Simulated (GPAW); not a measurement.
Runs of GPAW 26.7.0 on Te2Mo. It takes space group P6_3/mmc (No. 194, hexagonal). Conventional cell: a = 3.518 Å, b = 3.518 Å, c = 13.974 Å, α = 90.00°, β = 90.00°, γ = 120.00°. Te (site symmetry 3m) is surrounded by 3 Mo at 2.72 Å. Mo (site symmetry -6m2) is surrounded by 6 Te at 2.72 Å. 

| task | level | potentials or basis | spin | cell | k mesh | cutoff (eV) | maxiter | band path | band points | spin axis theta (degrees) | spin axis phi (degrees) | other keys | mesh quality | gap on the mesh (eV) | pressure (GPa) | relaxed volume (Å³/atom) | largest force (eV/Å) |
| --- | --- | --- | --- | --- | --- | --- | --- | --- | --- | --- | --- | --- | --- | --- | --- | --- | --- |
| band structure | C09-vdW | GPAW PAW data sets (gpaw-data 1.2.1), pw | SOC, no magnetisation | as given | 5 × 5 × 2 | 600 | 150 | GMKGALHA,LM,KH | 100 | 90 | 45 | - | coarse | (b) | - | - | 0.14 |
| single point | PBE | GPAW PAW data sets (gpaw-data 1.2.1), pw | off | as given | 7 × 7 × 2 | 500 | 120 | - | - | - | - | - | not flagged | 0.83 | 2.2 | - | 0.10 |
| single point | PBE | GPAW PAW data sets (gpaw-data 1.2.1), pw | off | as given | 14 × 14 × 3 | 600 | 75 | - | - | - | - | several, not listed | not flagged | 0.74 | 2.3 | - | 0.10 |
| relaxation of cell and atoms | revTPSS | GPAW PAW data sets (gpaw-data 1.2.1), pw | off | relaxed | 5 × 5 × 2 | 600 | 150 | - | - | - | - | - | coarse | 0.74 | 0.0 | 24.71 | 0.01 |
| relaxation of cell and atoms | PW91 | PAW data sets generated in the run's folder for this functional, pw | off | relaxed | 5 × 5 × 2 | 600 | 150 | - | - | - | - | - | coarse | (a) | 0.0 | 27.12 | - |

Alike in all rows: smearing fermi-dirac 0.05 eV.

Question: Estimate the missing entries.

Answer: (a) 0.97; (b) 0.66.

Caveats: spin-orbit coupling is left out, which moves the levels of the heavy elements (some runs); an odd mesh through Γ misses points on the zone boundary, where band edges often lie (some runs); this functional lacks dispersion, which binds the layers, so the pressure and a relaxed spacing across them are unreliable (some runs); the PAW data sets were made with another functional, which shifts forces and pressure a little (some runs); the real-space grid changes only in steps as the cell moves (some runs); spin-orbit coupling was added after a scalar SCF, so levels and gaps hold it while energy, forces, pressure and moments don't (some runs); this program's spin-orbit splittings come out too wide for heavy elements (some runs).

A k mesh can miss the band edges, and rows without SOC leave out spin-orbit coupling on Mo, Te.

Wall time of the runs with 6 atoms in the input: PBE single point (2 runs), 58 s to 5.5 min each; C09-vdW band structure, 5.5 min; PW91 cell relaxation, 12 min; revTPSS cell relaxation, 25 min. They ran on one thread of various AMD EPYC, Arm Neoverse and Intel Xeon processors. Each time covers all that its run computed. The hosts were shared with other jobs, which can slow a run.
